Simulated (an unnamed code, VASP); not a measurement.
## Cross-check of Al35GaN36 (Ga_Al) between VASP and the unnamed code

Aim: how closely do two programs agree when they are given the same cell, functional and k mesh? The cell is taken from a series of runs on this material, whose earlier steps may have relaxed, scaled, displaced or heated it; both programs get it as it stands.

Calculated with the unnamed code; plane waves, with VASP 6.6.1 beside it; r2SCAN.

## Step 1: The structure

The cell holds 72 atoms: 35 Al, 36 N and 1 Ga. Its edges and angles: a = 9.320 Å, b = 9.320 Å, c = 9.956 Å, α = 90.0°, β = 90.0°, γ = 120.0°. It derives from AlN (AlN (P6_3mc)). Nearest the centre at fractional (0.444, 0.556, 0.500): Ga72 at 0.01 Å, N52 at 1.93 Å, N40 at 1.94 Å, N56 at 1.94 Å, N55 at 1.96 Å, Al5 at 3.07 Å, Al18 at 3.07 Å, Al22 at 3.07 Å. The cell carries charge −1.

Coordinates:

```xyz
72
Lattice="9.3196 0.0000 0.0000 -4.6598 8.0710 0.0000 0.0000 0.0000 9.9565" Properties=species:S:1:pos:R:3 pbc="T T T"
Al    1.5430    0.8984    2.4750
Al    0.0048    1.7790    5.0106
Al    1.6700    0.8249    7.5001
Al   -0.0149    1.7939    0.0029
Al   -0.0105    3.5820    2.4938
Al   -1.5639    4.4970    5.0099
Al   -0.0137    3.5793    7.4761
Al   -1.5607    4.4735    0.0039
Al   -1.5570    6.2708    2.4755
Al   -3.1227    7.1659    4.9469
Al   -1.5571    6.4167    7.5013
Al   -3.1027    7.1777    9.9554
Al    4.6594    0.8988    2.4752
Al    3.1035    1.8024    4.9478
Al    4.5320    0.8252    7.5015
Al    3.1015    1.7788    9.9547
Al    3.1056    3.5895    2.4600
Al    3.1087    3.5897    7.4651
Al    1.5436    4.4808    9.9428
Al    1.5546    6.2778    2.4607
Al    0.0054    7.1727    4.9493
Al    1.5566    6.2802    7.4653
Al   -0.0159    7.1808    9.9550
Al    7.7621    0.8984    2.5028
Al    6.1951    1.7852    5.0069
Al    7.7605    0.8989    7.4627
Al    6.2171    1.7988    0.0031
Al    6.2109    3.5854    2.5034
Al    4.6582    4.4851    4.9787
Al    6.2122    3.5829    7.4633
Al    4.6619    4.4814    9.9437
Al    4.6509    6.2738    2.4711
Al    3.1061    7.1748    4.9786
Al    4.6496    6.2712    7.4527
Al    3.1048    7.1800    9.9436
N     1.5445    0.8977    4.3655
N    -0.0125    1.7939    1.9029
N     1.5251    0.9065    9.4116
N     0.0286    1.7723    6.9021
N    -0.0452    3.5626    4.3862
N    -1.5582    4.4719    1.9047
N    -0.0118    3.5838    9.3748
N    -1.5534    4.5175    6.9010
N    -1.5584    6.2762    4.3670
N    -3.1115    7.1697    1.8984
N    -1.5609    6.2535    9.4138
N    -3.1714    7.1350    6.8050
N     4.6528    0.8984    4.3650
N     3.1033    1.7916    1.8941
N     4.6748    0.9111    9.4139
N     3.1009    1.8650    6.8057
N     3.1368    3.5827    4.3374
N     1.5455    4.4789    1.8858
N     3.1021    3.5829    9.3681
N     1.5529    4.4831    6.9332
N     1.5618    6.3133    4.3392
N    -0.0008    7.1717    1.8947
N     1.5442    6.2833    9.3680
N     0.0605    7.1362    6.8086
N     7.7583    0.8988    4.4000
N     6.2207    1.7971    1.9072
N     7.7577    0.8990    9.3641
N     6.1786    1.7713    6.8983
N     6.2072    3.5869    4.4006
N     4.6657    4.4808    1.8814
N     6.2077    3.5862    9.3642
N     4.6558    4.4815    6.8762
N     4.6401    6.2704    4.3562
N     3.1083    7.1796    1.8810
N     4.6553    6.2789    9.3578
N     3.1052    7.1679    6.8747
Ga    1.5515    4.4852    4.9864
```

## Step 2: unnamed code: single point, r2SCAN

The unnamed code runs on its PAW soft_1 files.

A single point takes one fixed geometry, so differences don't come from the geometry; what else differs is listed under the comparison.

The input, input.yaml:

```yaml
crystal:
  checkpoint: "../qm1_M1.relax.run"
  host: checkpoint
total_charge: -1
basis:
  ecutwfc: 500
  xc_grid: 2
hamiltonian:
  xc: r2scan
  pseudopotentials: { kind: paw, paw: { folder: soft_1 } }
kpoints:
  mp_grid: { grid: [2, 2, 2], shift: [0.5, 0.5, 0.5] }
magnetization:
  spin_polarized: true
  initial_magnetization: 1
  spin_locking: { lock_magnetization: hard }
scf:
  occupations: { method: fermi_dirac, width: 0.01 }
  max_iter: 100
output:
  forces: true
  eigenvalues: true
  charged_corrections:
    epsilon: [4.49, 4.49, 4.72]
    static_epsilon: [8.15, 8.15, 9.65]
    defect_position: [0.444444, 0.555556, 0.499602]
  eigenstates: { localisation: true }
  populations: true
  efg: {}
  band_densities: [{ bands: [v1, v1] }, { bands: [c1, c1] }]
  write_density: true
  write_potential: true
  volumetric_format: npy
checkpoint:
  read: "../qm1_M1.relax.run"
  write: "../qm1_M1.point.run"
  compress: false
  write_wavefunctions: false
  write_every: 100000
```

On the command line:

```sh
dft run input.yaml --threads 4 --pin off --max-ram 7536MiB --backend cpu --events-out ev --progress --plain --runs-dir out
```

Numbers of over 12 decimals in the logs are rounded to 6 here.

Log:

```text
Warning: This run holds its total moment fixed (magnetization.spin_locking.lock_magnetization: hard) and mixes its density by anderson or broyden (scf.mixing.algorithm, typed or taken by auto). Slabs with a fixed moment have converged under broyden above another state at the same moment, at the default mixing steps and at smaller ones, and under scf.lower_state_search: standard, light or off a state that such a mixer [...]
crystal.checkpoint: the structure is that of <dir>, a `relax` run, at its step 6: its result, under r2scan at a charge of -1 e; 72 atoms read, 0 with a starting moment; crystal.structure_sha256 for this input is
Engine: dft, aarch64-unknown-linux-gnu
Pseudopotentials: kind: paw
Pseudopotential: Al, paw, valence charge 3, recommended cutoff 500 eV (meta_gga), soft_1/Al.paw
Pseudopotential: N, paw, valence charge 5, recommended cutoff 500 eV (meta_gga), soft_1/N.paw
Pseudopotential: Ga, paw, valence charge 13, recommended cutoff 500 eV (meta_gga), soft_1/Ga.paw
Functional definition: r2SCAN
  parameter k0 = 0.174
  parameter k1 = 0.065
  parameter a1 = 4.9479
  exchange = r2scan_x(k0 = k0, k1 = k1, a1 = a1)
  correlation = r2scan_c
Crystal: 72 atoms, lattice volume = 748.907 Å³
Basis set: ecut = 500 eV, 18913 PW (Γ), exchange–correlation on 144×144×150 points (8 copies of the dense FFT grid, shifted against one another)
Bands: 222, of which v1, the nominal top of the filled ones, is band 150 counted from 1 (149 counted from 0)
Symmetry: 1 space group operations
Space group: P1 (ITA 1), of the structure as read, at distance tolerance 9.1e-5 Å
Magnetic group: BNS 1.1 (UNI 1), of the structure as read, at distance tolerance 9.1e-5 Å
k-points: 4 of 8 (time reversal used)
Non-local potential: Al, projectors of the file, l = 0: 2, l = 1: 2, l = 2: 1
Non-local potential: N, projectors of the file, l = 0: 2, l = 1: 2, l = 2: 1
Non-local potential: Ga, projectors of the file, l = 0: 2, l = 1: 2, l = 2: 3, l = 3: 1
PAW form: soft (Blöchl's): semilocal exchange-correlation on the pseudo side does not see the compensation charge
PAW frozen core: Al, regenerated for the run's functional (the file was generated under x = pbe(κ = 0.804, μ = 0.219515), c = pbe(β = 0.066725))
PAW frozen core: N, regenerated for the run's functional (the file was generated under x = pbe(κ = 0.804, μ = 0.219515), c = pbe(β = 0.066725))
PAW frozen core: Ga, regenerated for the run's functional (the file was generated under x = pbe(κ = 0.804, μ = 0.219515), c = pbe(β = 0.066725))
PAW one-centre angular grid: Al, 302 points (default); XC on 160 Gauss nodes
PAW one-centre angular grid: N, 302 points (default); XC on 160 Gauss nodes
PAW one-centre angular grid: Ga, 590 points (default); XC on 160 Gauss nodes
Initial density: read from a saved state, or passed on in memory by an earlier SCF of this step, an earlier step, the calling program or the single point that the run made first
Stability of the state it starts from, as read at its close in the collinear treatment: not read, because the mixer in use, unlike msr1, does not test its closes by its own steps (another_mixer); its run was given moments
Starting moments: Σ|m| = 1 μB on 72 of 72 sites; this step starts from the density that it was given
Initial wavefunctions: pseudopotential atomic-orbital guess — the wavefunctions supplied were not used: k-point sampling differs
Functional: x = r2scan, c = r2scan; τ floored in thin density (d = 2e-4 eV/Å³)
iter 1 solved again at ethr=5.04e-6 eV; its pass at ethr=3.10e-3 eV (dr2=1.51e-2 eV) is discarded
SCF iter   1: F=—  HF=-36660.838647 eV  |F-HF|=—  |Δ(HF+E_count)|=         —  Δρ=8.08e-4 (↑8.08e-4 ↓8.02e-4)  dr2=1.32e-2  dr2_τ=2.38e-4  dr2_m=1.29e-4  M=1.000 μB ∫|m|=1.087 μB  β_m=1.20  ethr=5.04e-6  ⟨swp⟩=11.2  Hψ=12947  notcnv=0
preconditioner: auto → Resta (q_TF=auto, 2.341 Å⁻¹)  ε∞=3.6  [insulator: Δε(μ)=0.854 eV  Ē_g=14.422 eV  σ=0.010 eV  W_gap=1.00  n_scr=162 (ndim 8)  ℏωp=23.5 eV  f_vac=0.000  D(μ)=0.00/eV (n_scr^D=0)  ε∞_Penn≈3.6]
spin=Collinear: Resta preconditioning applied to the charge; magnetization (m = ρ↑ − ρ↓) channel mixes plain (no charge-response kernel on spin).
SCF iter   2: F=—  HF=-36660.838029 eV  |F-HF|=—  |Δ(HF+E_count)|=   6.18e-4  Δρ=5.24e-4 (↑5.20e-4 ↓5.24e-4)  dr2=4.80e-3  dr2_τ=3.76e-5  dr2_m=2.23e-6  M=1.000 μB ∫|m|=1.087 μB  β_m=1.20  ethr=4.41e-6  ⟨swp⟩=2.8  Hψ=2963  notcnv=0  defer=59  κ⁻¹=1.0e0(r=1)
[...]
k-point 2 ↑: bands = [... 146 lower, 6.6175, 6.8283, 6.8302, 11.5543, 12.5209, 12.8703, 13.1100, 13.1576, ... 68 higher]
  k-point 3 ↓: bands = [... 146 lower, 6.6302, 6.8428, 6.8467, 12.4608, 12.8125, 13.0820, 13.1296, 13.2175, ... 68 higher]
--- Löwdin populations: 72 sites ---
  site symbol       q [e]    m [muB]
     0     Al      1.8707     0.0009
     1     Al      1.8776     0.0027
     2      N      6.0746    -0.0003
     3      N      6.0780     0.0039
     4     Al      1.9829     0.1566
     5     Al      1.8735     0.0125
     6      N      6.0707     0.0293
     7      N      6.0607     0.0023
     8     Al      1.8687     0.0019
     9     Al      1.8777     0.0027
    10      N      6.0142     0.0009
    11      N      6.0779     0.0039
    12     Al      1.8769     0.0015
    13     Al      1.8736     0.0127
    14      N      6.0783     0.0008
    15      N      6.0607     0.0024
    16     Al      1.8708     0.0009
    17     Al      1.8717     0.0066
    18      N      6.0743    -0.0004
    19      N      6.0759     0.0000
    20     Al      1.9826     0.1561
    21     Al      1.8697    -0.0016
    22      N      6.0707     0.0291
    23      N      6.0837     0.0547
[...]
64     Al      1.8727     0.0020
    65     Al      1.8691     0.0008
    66      N      6.0769     0.0069
    67      N      6.0758     0.0009
    68     Al      1.8742     0.0116
    69     Al      1.8731     0.0011
    70      N      6.0714     0.0002
    71      N      6.0772     0.0031
  spilling = 0.008349 (of n_electrons = 299.000000)
--- Band densities, each state counted as filled ---
  window                                       electrons  max residual (eV)  cut levels
  bands: [v1, v1]                    1.000000 + 1.000000             1.2e-4           0
  bands: [c1, c1]                    1.000000 + 1.000000             3.8e-4           0
```

The job ended after 3.8 min (4 threads of Arm Neoverse V1, shared host; peak memory 4.7 GiB).

## Step 3: VASP: single point, r2SCAN

The same cell, functional, mesh and smearing now go to VASP, with its own data sets.

Lines of VASP's logs that name or quote its potential files are left out.

The input, INCAR:

```
SYSTEM = Al35GaN36
PREC = Accurate
ENCUT = 580
EDIFF = 1E-06
NELM = 200
ISMEAR = -1
SIGMA = 0.01
LREAL = Auto
ALGO = Normal
METAGGA = R2SCAN
LASPH = .TRUE.
NELECT = 299
NBANDS = 200
ISPIN = 2
MAGMOM = 0 0 0.02 0 0 0 0 0 0 0 0.02 -0 0 0 0.02 -0 0 0 0 0 0 0 -0 0 0 0 0 0 -0 0 0 0 -0 0 0 -0 0 0.03 -0 0 0 0 -0 -0 0 0.03 0.04 -0 0 0.03 0.04 0.01 0 0 0 0.01 0 -0 0.04 0 0 0 -0 0 0 0 0 0.01 0 0 0 0
LORBIT = 11
LWAVE = .FALSE.
LCHARG = .FALSE.
ISIF = 2
ISYM = 0
NUPDOWN = 1
GGA_COMPAT = .FALSE.
LMIXTAU = .TRUE.
KPAR = 4
```

The input, POSCAR:

```
Al35GaN36
1.0
    9.3195655359      0.0000000860      0.0000000000
   -4.6597828424      8.0709804634      0.0000000000
    0.0000000000      0.0000000000      9.9564777190
Al N Ga
35 36 1
Direct
    0.2212289450      0.1113184661      0.2485773551
    0.1107294507      0.2204217680      0.5032487233
    0.2302958534      0.1022057102      0.7532857300
    0.1095295733      0.2222602751      0.0002891843
    0.2207783065      0.4438094168      0.2504683586
    0.1107812653      0.5571784773      0.5031819735
    0.2202721136      0.4434828082      0.7508815010
    0.1096705572      0.5542717590      0.0003901822
    0.2214099896      0.7769516961      0.2486285527
    0.1088550345      0.8878558282      0.4968476828
    0.2304359259      0.7950280667      0.7534068829
    0.1117397871      0.8893159444      0.9998891528
    0.5556389798      0.1113594650      0.2486029866
    0.4446687045      0.2233228003      0.4969420449
    0.5374141539      0.1022413104      0.7534295071
    0.4429972826      0.2204007097      0.9998179831
    0.5556026743      0.4447432154      0.2470755892
    0.5559524416      0.4447637532      0.7497758553
    0.4432153279      0.5551800707      0.9986233602
    0.5557186295      0.7778229033      0.2471431335
    0.4449325415      0.8887034524      0.4970936006
    0.5560846141      0.7781198636      0.7497931690
    0.4431410561      0.8897024609      0.9998547768
    0.8885442043      0.1113144112      0.2513781026
    0.7753356454      0.2211836401      0.5028737331
    0.8883994831      0.1113712849      0.7495347134
    0.7785333108      0.2228696475      0.0003146890
    0.8885563224      0.4442367021      0.2514335013
    0.7776861934      0.5557124678      0.5000440973
    0.8885430598      0.4439238967      0.7495893166
    0.7778522881      0.5552458162      0.9987130403
    0.8877104030      0.7773301474      0.2481924410
    0.7777705486      0.8889633523      0.5000391785
    0.8874163213      0.7770075296      0.7485246435
    0.7779480023      0.8896072447      0.9987022891
    0.2213399683      0.1112269067      0.4384597001
    0.1097896705      0.2222704238      0.1911264690
    0.2198042154      0.1123136969      0.9452755035
    0.1128624896      0.2195834281      0.6932225212
    0.2158612689      0.4414142074      0.4405323441
    0.1098369698      0.5540676954      0.1912982892
    0.2207443644      0.4440295486      0.9415792641
    0.1131731370      0.5597166958      0.6931200866
    0.2215985093      0.7776257296      0.4386044184
    0.1102957897      0.8883363890      0.1906686468
    0.2199129531      0.7748076410      0.9454957233
    0.1017237743      0.8840299480      0.6834782889
    0.5549068797      0.1113066806      0.4384112838
    0.4439757265      0.2219778359      0.1902398542
    0.5580581409      0.1128886529      0.9455098820
    0.4482724476      0.2310791733      0.6835450760
    0.5585265753      0.4438975019      0.4356357123
    0.4433098098      0.5549417439      0.1894026476
    0.5548275749      0.4439293369      0.9409054810
    0.4443563354      0.5554564393      0.6963553611
    0.5586977250      0.7822196644      0.4358117742
    0.4442038607      0.8885784646      0.1902976389
    0.5549520712      0.7785069343      0.9408945886
    0.4485807083      0.8841815519      0.6838317134
    0.8881524889      0.1113597961      0.4419216000
    0.7788218577      0.2226655665      0.1915576408
    0.8880978372      0.1113814534      0.9405066805
    0.7726995411      0.2194677891      0.6928424333
    0.8882502361      0.4444165240      0.4419837863
    0.7782210948      0.5551791986      0.1889604447
    0.8882597195      0.4443287868      0.9405125198
    0.7772081438      0.5552609674      0.6906229629
    0.8863354901      0.7769033326      0.4375253580
    0.7783010154      0.8895615412      0.1889268351
    0.8884987928      0.7779591685      0.9398747041
    0.7772446131      0.8881127025      0.6904735836
    0.4443359387      0.5557244694      0.5008151263
```

The input, KPOINTS:

```
Points of the shifted mesh
8
Reciprocal
 0.2500000000  0.2500000000  0.2500000000 1
 0.2500000000  0.2500000000  0.7500000000 1
 0.2500000000  0.7500000000  0.2500000000 1
 0.2500000000  0.7500000000  0.7500000000 1
 0.7500000000  0.2500000000  0.2500000000 1
 0.7500000000  0.2500000000  0.7500000000 1
 0.7500000000  0.7500000000  0.2500000000 1
 0.7500000000  0.7500000000  0.7500000000 1
```

PAW data sets: Al, N and Ga_d (PBE family, release 64).

On the command line:

```sh
mpirun -np 8 vasp_std
```

Log:

```text
[banner, memory and clock lines left out]
running    8 mpi-ranks, on    1 nodes
[...]
|                                                                             |
|           W    W    AA    RRRRR   N    N  II  N    N   GGGG   !!!           |
|           W    W   A  A   R    R  NN   N  II  NN   N  G    G  !!!           |
|           W    W  A    A  R    R  N N  N  II  N N  N  G       !!!           |
|           W WW W  AAAAAA  RRRRR   N  N N  II  N  N N  G  GGG   !            |
|           WW  WW  A    A  R   R   N   NN  II  N   NN  G    G                |
|           W    W  A    A  R    R  N    N  II  N    N   GGGG   !!!           |
|                                                                             |
|     For optimal performance we recommend to set                             |
|       NCORE = 2 up to number-of-cores-per-socket                            |
|     NCORE specifies how many cores store one orbital (NPAR=cpu/NCORE).      |
|     This setting can greatly improve the performance of VASP for DFT.       |
[...]
DAV:   5    -0.841486531425E+03   -0.28025E+00   -0.27937E+00  7720   0.449E+00BRMIX: very serious problems
 the old and the new charge density differ
 old charge density:   298.00000 new  299.00000
BRMIX: very serious problems
 the old and the new charge density differ
 old charge density:   298.00000 new  299.00000
BRMIX: very serious problems
 the old and the new charge density differ
 old charge density:   298.00000 new  299.00000
BRMIX: very serious problems
 the old and the new charge density differ
 old charge density:   298.00000 new  299.00000
    0.537E+01
DAV:   6    -0.710268810057E+03    0.13122E+03   -0.30374E+02  7816   0.384E+01    0.232E+01
DAV:   7    -0.683706818048E+03    0.26562E+02   -0.19262E+01  8632   0.132E+01    0.133E+01
DAV:   8    -0.710851617703E+03   -0.27145E+02   -0.94126E+00  7176   0.113E+01    0.787E+00
DAV:   9    -0.676099806129E+03    0.34752E+02   -0.94272E+00  6632   0.856E+00    0.230E+00
[...]
DAV:  23    -0.683426232274E+03   -0.18797E-05   -0.76007E-07  4048   0.334E-03    0.460E-03
DAV:  24    -0.683426233736E+03   -0.14614E-05   -0.84812E-07  3912   0.257E-03    0.110E-03
DAV:  25    -0.683426234217E+03   -0.48109E-06   -0.19142E-07  3768   0.150E-03
   1 F= -.68342623E+03 E0= -.68342623E+03  d E =-.225843E-11  mag=     1.0000
```

From OUTCAR (step 3):

```text
  FREE ENERGIE OF THE ION-ELECTRON SYSTEM (eV)
  ---------------------------------------------------
  free  energy   TOTEN  =      -683.4262342170 eV

  energy  without entropy=     -683.4262342170  energy(sigma->0) =     -683.42623422

 magnetization (x)
# of ion       s       p       d       tot
------------------------------------------
    1        0.000   0.000   0.000   0.000
    2        0.000   0.000   0.000   0.000
    3        0.005   0.021   0.000   0.026
    4        0.004   0.003   0.000   0.007
    5        0.000   0.000   0.000   0.001
    6        0.000   0.000   0.000   0.000
    7        0.000   0.000   0.000   0.000
    8        0.004   0.003   0.000   0.007
    9        0.000   0.000   0.000   0.000
   10        0.001   0.001   0.000   0.002
   11        0.005   0.021   0.000   0.026
   12       -0.000  -0.001   0.000  -0.001
   13        0.000   0.000   0.000   0.000
[...]
--------------------------------------------------
tot          0.106   0.238   0.000   0.344
```

The run ends at a pressure of 3.19 GPa, with forces up to 0.13 eV/Å.

## Step 4: Comparison

Known differences besides the potentials themselves: VASP starts from the moments at which the unnamed code ended; VASP keeps PBE cores, the unnamed code makes them for the functional; the cutoff is 500 eV in the unnamed code and 580 eV in VASP (PREC = Accurate, projectors in real space). Total energies have different zeros and are not compared.

Both answers:

```
                             quantity  unnamed  VASP  difference
total moment, fixed by the input (μB)    1.00  1.00        0.00
```

Forces on 9 of the 72 atoms, those with the largest forces and the largest differences (eV/Å; atoms numbered as in POSCAR):

```
atom        unnamed x, y, z            VASP x, y, z
 N40    0.037, 0.014, 0.004  -0.028, -0.022, -0.022
 N47    0.026, 0.038, 0.071     0.027, 0.040, 0.078
 N51  -0.003, -0.027, 0.073   -0.003, -0.029, 0.079
 N52   0.044, -0.028, 0.033    0.108, -0.065, 0.013
 N55   -0.037, 0.018, 0.030    -0.038, 0.018, 0.104
 N56   0.012, -0.013, 0.009    0.012, 0.059, -0.012
 N59   -0.060, 0.016, 0.032    -0.063, 0.017, 0.038
 N60   0.055, -0.039, 0.044    0.056, -0.039, 0.045
 N63   -0.038, 0.046, 0.035    -0.036, 0.047, 0.039
```

The forces differ by 11 meV/Å r.m.s., which is 35.0 % of the r.m.s. force of 0.031 eV/Å (both taken over all components). The cell carries a charge of -1 e against a uniform background, so its pressure also hangs on how the neutralising background is counted, and in a defect's cell a gap may be the spacing between its levels.

## Step 5: Results

```json
{
  "r.m.s. force difference (single point, r2SCAN)": "11 meV/Å"
}
```

**Reading.** The r.m.s. force difference is 11 meV/Å (single point, r2SCAN), within the 12 meV/Å picked in this series as the mark of a large difference. Such differences can come from data sets, numerical settings and the points named under the comparisons, not from the functional's error against experiment.

[Lines on the potential files, build, host, timing and source positions are cut from VASP's logs without a mark.]

[Logs are printed without paths, hosts, clocks, repeated set-up lines and the standing remarks that a program may print on its own settings, such as how far it seeks lower states.]

[Hosts, paths, dates, database ids (printed as entryN), source tags and the programs' standing remarks are cut or masked in the printed files.]

[VASP runs that did not converge can be left out without a line of their own.]
